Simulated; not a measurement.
Where the states of Ga2Pt lie

```
CELL_PARAMETERS angstrom
0.00000 2.96792 2.96792
2.96792 0.00000 2.96792
2.96792 2.96792 0.00000
ATOMIC_POSITIONS crystal
Ga 0.75000 0.75000 0.75000
Ga 0.25000 0.25000 0.25000
Pt 0.00000 0.00000 0.00000
```

The cell is the one relaxed in the Materials Project (mp-22095), not relaxed further here; entries there can be hypothetical.

Spin–orbit coupling is left out, though it moves levels of the heavy atoms by tenths of an eV or more.

Theory: DFT, r2SCAN, all-electron LAPW, scalar-relativistic.

The runs use a Γ-centred 11×11×11 k mesh, Fermi–Dirac smearing of 0.03 eV, basis error target 1 meV/atom, no spin polarisation.

States per eV and cell, averaged over 0.6 eV, from -10.0 to 5.4 eV, with energies (bin centres) from the Fermi level; empty bins are left out. The partial columns, the largest 5 alone, are projections on Löwdin-orthogonalised atomic shells (those that the program's projection atoms carry: the occupied ones and, for some elements, an empty d or f shell; other empty shells have no column), summed over atoms of an element. Weights on diffuse s and p shells depend on that basis and aren't pure angular character.

| E (eV) | total | Pt 5d | Ga 4p | Ga 4s | Pt 6s | Ga 3d |
| --- | --- | --- | --- | --- | --- | --- |
| -9.8 | 0.43 | 0.01 | 0.14 | 0.18 | 0.09 | 0.00 |
| -9.2 | 0.61 | 0.04 | 0.20 | 0.24 | 0.11 | 0.00 |
| -8.6 | 0.72 | 0.07 | 0.23 | 0.30 | 0.11 | 0.00 |
| -8.0 | 0.59 | 0.08 | 0.17 | 0.27 | 0.07 | 0.00 |
| -7.4 | 0.61 | 0.09 | 0.14 | 0.33 | 0.03 | 0.00 |
| -6.8 | 2.36 | 0.86 | 0.43 | 1.04 | 0.00 | 0.02 |
| -6.2 | 0.75 | 0.39 | 0.17 | 0.17 | 0.01 | 0.00 |
| -5.6 | 0.67 | 0.31 | 0.24 | 0.07 | 0.04 | 0.00 |
| -5.0 | 3.39 | 2.39 | 0.87 | 0.06 | 0.03 | 0.02 |
| -4.4 | 2.48 | 1.80 | 0.54 | 0.04 | 0.07 | 0.02 |
| -3.8 | 3.88 | 3.13 | 0.53 | 0.07 | 0.11 | 0.03 |
| -3.2 | 4.47 | 3.91 | 0.31 | 0.08 | 0.13 | 0.03 |
| -2.6 | 0.95 | 0.51 | 0.25 | 0.10 | 0.08 | 0.01 |
| -2.0 | 0.99 | 0.40 | 0.39 | 0.12 | 0.06 | 0.00 |
| -1.4 | 0.98 | 0.31 | 0.47 | 0.12 | 0.04 | 0.00 |
| -0.8 | 1.19 | 0.34 | 0.66 | 0.12 | 0.03 | 0.00 |
| -0.2 | 1.14 | 0.27 | 0.68 | 0.13 | 0.02 | 0.00 |
| 0.4 | 1.09 | 0.20 | 0.65 | 0.17 | 0.02 | 0.00 |
| 1.0 | 0.92 | 0.12 | 0.60 | 0.14 | 0.01 | 0.00 |
| 1.6 | 0.56 | 0.06 | 0.37 | 0.08 | 0.01 | 0.00 |
| 2.2 | 0.59 | 0.09 | 0.26 | 0.18 | 0.01 | 0.00 |
| 2.8 | 0.87 | 0.14 | 0.35 | 0.32 | 0.01 | 0.00 |
| 3.4 | 1.63 | 0.18 | 0.72 | 0.61 | 0.02 | 0.00 |
| 4.0 | 0.76 | 0.09 | 0.36 | 0.25 | 0.00 | 0.00 |
| 4.6 | 0.44 | 0.04 | 0.18 | 0.12 | 0.05 | 0.00 |
| 5.2 | 1.48 | 0.11 | 0.67 | 0.33 | 0.19 | 0.00 |

Where is the centre of the filled Pt 5d states between -14 eV and the top of the filled states?

-4.03 eV from the Fermi level.

The run behind this (3 atoms in its input) needed 86 s (wall time) on one thread (processor not recorded). The program was a development build.
